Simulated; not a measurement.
An input (plane waves, PAW) for LaNiO3 that has something wrong with it:

```yaml
crystal:
  lattice:
    - [2.800033604128, 1.616600155179, 4.398522851698]
    - [-2.800033604128, 1.616600155179, 4.398522851698]
    - [0.0, -3.233200310072, 4.398522851803]
  atoms:
    - { symbol: Xx, position: [0.25, 0.25, 0.25] }
    - { symbol: La, position: [0.75, 0.75, 0.75] }
    - { symbol: Ni, position: [0.0, 0.0, 0.0], spin: 3.0 }
    - { symbol: Ni, position: [0.5, 0.5, 0.5], spin: 3.0 }
    - { symbol: O, position: [0.8180520803, 0.6819479197, 0.25] }
    - { symbol: O, position: [0.25, 0.8180520803, 0.6819479197] }
    - { symbol: O, position: [0.6819479197, 0.25, 0.8180520803] }
    - { symbol: O, position: [0.1819479197, 0.3180520803, 0.75] }
    - { symbol: O, position: [0.75, 0.1819479197, 0.3180520803] }
    - { symbol: O, position: [0.3180520803, 0.75, 0.1819479197] }
basis:
  ecutwfc: 420
  ecutrho_ratio: 4
kpoints:
  mp_grid: { grid: [6, 6, 6] }
hamiltonian:
  xc: pbe
  hubbard: { sites: [{ species: Ni, l: d, u_eff: 6.2 }] }
scf:
  occupations: { method: gaussian, width: 0.05 }
  max_iter: 75
output:
  forces: true
  stress: true
magnetization:
  spin_polarized: true
```

Launched as:
```sh
dft run input.yaml --threads 4 --pin off --max-ram 8192MiB --backend cpu --events-out ev --progress --plain --runs-dir out
```

Task: What is wrong with it?

Result: An unknown element. Against the sound input: crystal.atoms[0].symbol: "La" → "Xx" (the cap on iterations is only a precaution).

What the program printed:

```
Error: YAML parse error: error: line 7 column 17: `Xx` is not an element symbol (H … Og, case-exact)
```

The input was refused before any iteration. It ran for 0.07 s on 4 threads of AMD EPYC 7R43 64-Core Processor (Zen 3), with other jobs on the host, peak memory 0.024 GiB. The run before the change (PBE+U (U_eff = 6.2 eV on Ni 3d), 420 eV, 6×6×6 mesh) gave:

```tsv
run	P (GPa)	gap on the mesh (eV)	cell moment (μB)	largest force component (eV/Å)
sound	0.0	metal	2.00	0.003
```

The two runs also differ in their start: the sound one had the moments 0.00, 0.00, 1.52, 1.52, 0.00, 0.00, 0.00, 0.00, 0.00, 0.00 μB typed, and went on from the state of an earlier run.

The chain of runs began from a cell as deposited in COD, expanded in volume.

Of that run: Open d and f shells can converge to several self-consistent states; this is the one that the run reached.
